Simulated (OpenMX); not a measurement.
# MoP (P-6m2) in OpenMX: notebook

The runs below take MoP through band structure, single point, equation of state, with PBE.

All numbers are computed with OpenMX 3.8.5; they aren't measurements. Logs are shortened: lines on timing, memory, paths and dates and some standing lists are left out, and cuts for length are marked.

### 1 The structure

It takes space group P-6m2 (No. 187, hexagonal). The conventional cell has a = 3.223 Å, b = 3.223 Å, c = 3.191 Å, α = 90.00°, β = 90.00°, γ = 120.00°. Mo (site symmetry -6m2) has 6 P at 2.45 Å as nearest neighbours. P (site symmetry -6m2) is surrounded by 6 Mo at 2.45 Å.

### 2 Band structure, PBE

MoP.dat reads:

```
System.CurrrentDirectory             ./
System.Name                          MoP
DATA.PATH                            ./DFT_DATA13
level.of.stdout                      1
level.of.fileout                     0
Species.Number                       2
<Definition.of.Atomic.Species
  Mo  Mo7.0-s3p2d1           Mo_PBE13
  P   P7.0-s2p2d1            P_PBE13
Definition.of.Atomic.Species>

Atoms.Number                         2
Atoms.SpeciesAndCoordinates.Unit     FRAC
<Atoms.SpeciesAndCoordinates
    1  Mo    0.0000000000    0.0000000000    0.0000000000   7.000  7.000
    2  P     0.3333333333    0.6666666667    0.5000000000   2.500  2.500
Atoms.SpeciesAndCoordinates>

Atoms.UnitVectors.Unit               Ang
<Atoms.UnitVectors
     3.2230000000    0.0000000000    0.0000000000
    -1.6115000000    2.7911998764    0.0000000000
     0.0000000000    0.0000000000    3.1910000000
Atoms.UnitVectors>

scf.XcType                           GGA-PBE
scf.SpinPolarization                 off
scf.ElectronicTemperature            580.226
scf.energycutoff                     400.0
scf.maxIter                          100
scf.EigenvalueSolver                 band
scf.Kgrid                            11 11 9
scf.Mixing.Type                      rmm-diisk
scf.Init.Mixing.Weight               0.05
scf.Min.Mixing.Weight                0.001
scf.Max.Mixing.Weight                0.3
scf.Mixing.History                   25
scf.Mixing.StartPulay                8
scf.criterion                        1.0e-8
scf.stress.tensor                    on
MD.Type                              nomd
Band.dispersion                      on
Band.Nkpath                          9
<Band.kpath
    7   0.000000  0.000000  0.000000    0.500000  0.000000  0.000000  G M
    4   0.500000  0.000000  0.000000    0.333333  0.333333  0.000000  M K
    9   0.333333  0.333333  0.000000    0.000000  0.000000  0.000000  K G
    6   0.000000  0.000000  0.000000    0.000000  0.000000  0.500000  G A
    7   0.000000  0.000000  0.500000    0.500000  0.000000  0.500000  A L
    4   0.500000  0.000000  0.500000    0.333333  0.333333  0.500000  L H
    9   0.333333  0.333333  0.500000    0.000000  0.000000  0.500000  H A
    6   0.500000  0.000000  0.500000    0.500000  0.000000  0.000000  L M
    6   0.333333  0.333333  0.000000    0.333333  0.333333  0.500000  K H
Band.kpath>
```

Potentials or basis: OpenMX 2013 PBE set, Mo7.0-s3p2d1, P7.0-s2p2d1, grid cutoff 400 Ry.

Started as:

```
openmx MoP.dat -nt 1 > MoP.std
```

MoP.out:

```text
Required cutoff energy (Ryd) for 3D-grids = 400.0000
      Used cutoff energy (Ryd) for 3D-grids = 434.5665, 434.5665, 434.2786
  Num. of grids of a-, b-, and c-axes = 35, 35, 40

  Num.Grid1.    35
  Num.Grid2.    35
  Num.Grid3.    40

  Cell_Volume =    193.720041867187 (Bohr^3)
  GridVol     =      0.003953470242 (Bohr^3)
  Cell vectors (bohr) of the grid cell (gtv)
    gtv_a =  0.174016767463,  0.000000000000,  0.000000000000
    gtv_b = -0.087008383731,  0.150702941307,  0.000000000000
    gtv_c =  0.000000000000,  0.000000000000,  0.150752890739
    |gtv_a| =  0.174016767463
    |gtv_b| =  0.174016767463
    |gtv_c| =  0.150752890739

***********************************************************

***********************************************************
                  SCF history at MD= 1
***********************************************************

   SCF=   1  NormRD=  1.000000000000  Uele= -17.250188719503
   SCF=   2  NormRD=  1.394364766004  Uele= -17.349588463635
   SCF=   3  NormRD=  1.336140230500  Uele= -17.375744967998
   SCF=   4  NormRD=  0.683539286494  Uele= -17.686521934218
   SCF=   5  NormRD=  0.370783589152  Uele= -17.876793783611
   SCF=   6  NormRD=  0.252575355640  Uele= -17.932967449614
   SCF=   7  NormRD=  0.175234318661  Uele= -17.956930803420
   SCF=   8  NormRD=  0.121963052067  Uele= -17.971430226356
   SCF=   9  NormRD=  0.006096397132  Uele= -17.999439820554
   SCF=  10  NormRD=  0.000767456774  Uele= -17.997663163660
   SCF=  11  NormRD=  0.000785285436  Uele= -17.997119612420
   SCF=  12  NormRD=  0.000026317213  Uele= -17.997401977219
   SCF=  13  NormRD=  0.000001971079  Uele= -17.997391649093
   SCF=  14  NormRD=  0.000000193371  Uele= -17.997392155037
   SCF=  15  NormRD=  0.000000058823  Uele= -17.997392131152
   SCF=  16  NormRD=  0.000000003637  Uele= -17.997392126408

***********************************************************
        Total energy (Hartree) at MD = 1
***********************************************************

  Uele.        -17.997392126408

  Ukin.         24.874894191464
  UH0.       -1241.770033803859
  UH1.           0.018940792818
  Una.         -32.660571248478
  Unl.           3.724728823368
  Uxc0.         -6.159526047741
  Uxc1.         -6.159526047741
  Ucore.      1181.225764536060
  Uhub.          0.000000000000
  Ucs.           0.000000000000
  Uzs.           0.000000000000
  Uzo.           0.000000000000
  Uef.           0.000000000000
  UvdW           0.000000000000
  Utot.        -76.905328804107

  Note:
[... 19 lines left out ...]
  (see also PRB 72, 045121(2005) for the energy contributions)

  Chemical potential (Hartree)      -0.188192624786

***********************************************************
           Eigenvalues (Hartree) of SCF KS-eq.
***********************************************************

   Chemical Potential (Hatree) =  -0.18819262478553
   Number of States            =  19.00000000000001
   Eigenvalues
              Up-spin           Down-spin

   kloop=0
   k1=  -0.45454 k2=  -0.45455 k3=  -0.44444

    1   -2.44015271084066  -2.44015271084066
    2   -1.50377038986779  -1.50377038986779
    3   -1.49763251964491  -1.49763251964491
    4   -1.48921249595747  -1.48921249595747
    5   -0.59521797502253  -0.59521797502253
    6   -0.41806892883084  -0.41806892883084
[... 9 lines left out ...]
   16    0.13246083426563   0.13246083426563
   17    0.41072043166963   0.41072043166963
   [... 10 higher levels ...]

   kloop=1
   k1=  -0.45454 k2=  -0.45455 k3=  -0.33333

    1   -2.44023834776242  -2.44023834776242
    2   -1.50172300326063  -1.50172300326063
    3   -1.49800064244552  -1.49800064244552
    4   -1.48964596653876  -1.48964596653876
    5   -0.59554358583643  -0.59554358583643
    6   -0.43267899206988  -0.43267899206988
[... 9 lines left out ...]
   16    0.19855458235024   0.19855458235024
   17    0.33247914412065   0.33247914412065
   [... 10 higher levels ...]

   [... 542 further k-points ...]

   kloop=544
   k1=   0.00000 k2=  -0.00000 k3=   0.00000

    1   -2.44196456615504  -2.44196456615504
    2   -1.49648980305580  -1.49648980305580
    3   -1.48705508112484  -1.48705508112484
    4   -1.48700019267936  -1.48700019267936
    5   -0.70005913074702  -0.70005913074702
    6   -0.34324211992259  -0.34324211992259
[... 9 lines left out ...]
   16    0.16025542243408   0.16025542243408
   17    0.18621003816261   0.18621003816261
   [... 10 higher levels ...]

***********************************************************
                   Mulliken populations
***********************************************************

  Total spin moment (muB)   0.000000000

                    Up spin      Down spin     Sum           Diff
      1   Mo      6.945539055  6.945539055  13.891078110   0.000000000
      2    P      2.554460945  2.554460945   5.108921890   0.000000000

 Sum of MulP: up   =     9.50000 down          =     9.50000
              total=    19.00000 ideal(neutral)=    19.00000

  Decomposed Mulliken populations

    1   Mo          Up spin      Down spin     Sum           Diff
            multiple
  s           0    0.999543442  0.999543442   1.999086884   0.000000000
   sum over m      0.999543442  0.999543442   1.999086884   0.000000000
  s           1    0.202228531  0.202228531   0.404457062   0.000000000
   sum over m      0.202228531  0.202228531   0.404457062   0.000000000
  s           2   -0.009153684 -0.009153684  -0.018307367   0.000000000
   sum over m     -0.009153684 -0.009153684  -0.018307367   0.000000000
   sum over m+mul  1.192618289  1.192618289   2.385236578   0.000000000
  px          0    0.995641162  0.995641162   1.991282324   0.000000000
  py          0    0.995645870  0.995645870   1.991291740   0.000000000
  pz          0    0.994068458  0.994068458   1.988136917   0.000000000
   sum over m      2.985355490  2.985355490   5.970710980   0.000000000
  px          1    0.083046039  0.083046039   0.166092078   0.000000000
  py          1    0.083099983  0.083099983   0.166199966   0.000000000
  pz          1    0.077643085  0.077643085   0.155286169   0.000000000
   sum over m      0.243789107  0.243789107   0.487578214   0.000000000
   sum over m+mul  3.229144597  3.229144597   6.458289194   0.000000000
  d3z^2-r^2   0    0.420833171  0.420833171   0.841666342   0.000000000
  dx^2-y^2    0    0.509751268  0.509751268   1.019502537   0.000000000
  dxy         0    0.510325962  0.510325962   1.020651924   0.000000000
  dxz         0    0.541469802  0.541469802   1.082939604   0.000000000
  dyz         0    0.541395966  0.541395966   1.082791932   0.000000000
   sum over m      2.523776169  2.523776169   5.047552338   0.000000000
   sum over m+mul  2.523776169  2.523776169   5.047552338   0.000000000

    2    P          Up spin      Down spin     Sum           Diff
            multiple
  s           0    0.772423991  0.772423991   1.544847981   0.000000000
   sum over m      0.772423991  0.772423991   1.544847981   0.000000000
  s           1   -0.001942482 -0.001942482  -0.003884965   0.000000000
   sum over m     -0.001942482 -0.001942482  -0.003884965   0.000000000
   sum over m+mul  0.770481508  0.770481508   1.540963016   0.000000000
  px          0    0.507131421  0.507131421   1.014262842   0.000000000
  py          0    0.507226858  0.507226858   1.014453716   0.000000000
  pz          0    0.515506426  0.515506426   1.031012852   0.000000000
   sum over m      1.529864705  1.529864705   3.059729410   0.000000000
  px          1    0.000993063  0.000993063   0.001986126   0.000000000
  py          1    0.000952934  0.000952934   0.001905868   0.000000000
  pz          1   -0.005378320 -0.005378320  -0.010756640   0.000000000
   sum over m     -0.003432322 -0.003432322  -0.006864645   0.000000000
   sum over m+mul  1.526432383  1.526432383   3.052864765   0.000000000
  d3z^2-r^2   0    0.048565988  0.048565988   0.097131977   0.000000000
  dx^2-y^2    0    0.047683455  0.047683455   0.095366909   0.000000000
  dxy         0    0.047678494  0.047678494   0.095356988   0.000000000
  dxz         0    0.056825736  0.056825736   0.113651471   0.000000000
  dyz         0    0.056793381  0.056793381   0.113586763   0.000000000
   sum over m      0.257547054  0.257547054   0.515094108   0.000000000
   sum over m+mul  0.257547054  0.257547054   0.515094108   0.000000000

***********************************************************
       xyz-coordinates (Ang) and forces (Hartree/Bohr)
***********************************************************

<coordinates.forces
  2
    1    Mo     0.00000   0.00000   0.00000  -0.000038571875  0.000123948396  0.000000000646
    2     P    -0.00000   1.86080   1.59550   0.000038522557 -0.000123919366 -0.000000000646
coordinates.forces>

***********************************************************
       Fractional coordinates of the final structure
***********************************************************

     1     Mo     0.00000000000000   0.00000000000000   0.00000000000000
     2      P     0.33333333330000   0.66666666670000   0.50000000000000
```

MoP.std:

```text
*******************************************************
 Welcome to OpenMX   Ver. 3.8.5
 Copyright (C), 2002-2014, T. Ozaki
 OpenMX comes with ABSOLUTELY NO WARRANTY.
 This is free software, and you are welcome to
 redistribute it under the constitution of the GNU-GPL.
*******************************************************
[... 227 lines left out ...]
  Uzs   =       0.000000000000
  Uzo   =       0.000000000000
  Uef   =       0.000000000000
  UvdW  =       0.000000000000
  Utot  =     -76.905328804107

*******************************************************
             MD or geometry opt. at MD = 1
*******************************************************

outputting data on grids to files...

The calculation was normally finished.
```

It took 2 min on 1 thread of Intel Xeon 6975P-C (Granite Rapids), shared host; peak memory 0.62 GiB.

What came out:

| Item | Value |
| --- | --- |
| Free energy | -2092.7058 eV |
| Pressure | 6.3 GPa |
| Largest force | 0.007 eV/Å |
| Band gap along the path | none (metal or under the smearing width) |
| Mulliken charges | Mo +0.11; P -0.11 e |

Forces in eV/Å, atoms in the order of the input:
```
Mo  -0.002  0.006  0.000
P    0.002 -0.006  0.000
```

Levels at the corners of the path, in eV from the Fermi level:
```csv
point,band 6,band 7,band 8,band 9,band 10,band 11,band 12,band 13,band 14,band 15
Γ,-4.22,-3.33,-3.32,-0.69,0.17,0.17,4.27,4.27,7.08,9.48
M,-7.25,-3.99,-3.74,-1.23,-0.53,1.69,2.33,4.86,6.79,9.22
K,-6.57,-5.22,-3.83,-1.57,-0.06,0.77,0.88,6.95,9.51,11.11
Γ,-4.22,-3.33,-3.32,-0.69,0.17,0.17,4.27,4.27,7.08,9.48
A,-7.86,-2.76,-2.76,-1.72,-1.71,1.26,3.12,3.12,8.77,10.77
L,-6.19,-5.28,-4.47,-1.01,1.35,1.75,3.88,5.09,6.70,6.91
H,-6.88,-5.77,-3.29,-1.29,1.51,3.60,4.17,4.44,4.98,5.98
A|L,-7.86,-2.76,-2.76,-1.72,-1.71,1.26,3.12,3.12,8.77,10.77
M|K,-7.25,-3.99,-3.74,-1.23,-0.53,1.69,2.33,4.86,6.79,9.22
H,-6.88,-5.77,-3.29,-1.29,1.51,3.60,4.17,4.44,4.98,5.98
```

Caveat: Mulliken charges move with the basis; the basis of atomic orbitals isn't converged, which shifts pressures, moduli and gaps.

(Part 1 of 2 ends here.)
